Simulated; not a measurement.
RbAu squeezed and stretched

A database entry relaxed whole under r2SCAN (Pm-3m):

```
Rb Au
1.0
     4.09800    0.00000    0.00000
     0.00000    4.09800    0.00000
     0.00000    0.00000    4.09800
Rb Au
1 1
Cartesian
  2.0490 2.0490 2.0490
  0.0000 0.0000 0.0000
```

The cell was scaled uniformly, its shape held, and the atoms relaxed at each volume with plane-wave PAW DFT (r2SCAN, 500 eV, 8×8×8 Γ-centred mesh, fermi-dirac occupations of width 0.020 eV; no spin, no spin-orbit coupling). One row is withheld.

```csv
volume (Å³/atom),energy over the lowest (meV/atom),pressure (GPa),gap over mesh and path (eV)
32.345,6.9,1.14,0.376
33.034,2.9,0.71,0.432
33.722,?,?,?
34.410,0.0,-0.01,0.540
35.098,0.7,-0.31,0.590
35.786,2.6,-0.58,0.638
36.475,5.6,-0.81,0.684
```

**Question.** Fit the pressures of the other rows to the third-order Birch-Murnaghan form.

**Answer.** With f = [(V₀/V)^(2/3) − 1]/2 and P = 3B₀f(1 + 2f)^(5/2)[1 + 3(B₀′ − 4)f/2], least squares gives V₀ = 34.39 Å³ an atom, B₀ = 16 GPa and B₀′ = 5.0; the rows miss the fit by less than 0.01 GPa. The slope of the energies differs from these pressures by less than 0.05 GPa.

**Question.** How does the gap move with volume?

**Answer.** A parabola in ln(V/V₀) through the other rows has the slope dE_g/d ln V = +2.6 eV at V₀, so by B₀ the gap moves by -160 meV a GPa: it narrows under pressure.

**Question.** What does the withheld row hold?

**Answer.** The fit gives 0.33 GPa at 33.722 Å³; the run gave 0.33 GPa and 0.7 meV an atom. Its gap is 0.488 eV, against 0.487 eV from the parabola.

Caveats: the shape of the cell was held; 0 K, fixed nuclei; the symmetry was kept, and this need not be the phase that is stable at 0 K; one mesh for all volumes; r2SCAN gaps lie as a rule under measured ones; the slope of the gap can be off by tens of per cent, more where shallow d levels or spin-orbit coupling act on the edges; no spin-orbit coupling, which narrows gaps of heavier elements; pressure is positive in compression.

Cost: 8 timed runs behind this (inputs of 2 atoms) took 5.8 to 11 s of wall time each (median 10 s), on 2 threads of Intel Xeon Platinum 8175M (Skylake/Cascade Lake). Launch command: `dft run input.yaml --threads 2 --pin off --max-ram 5632MiB --backend cpu --events-out ev --progress --plain --runs-dir out`. The hosts were shared with other jobs. The program was a development build.
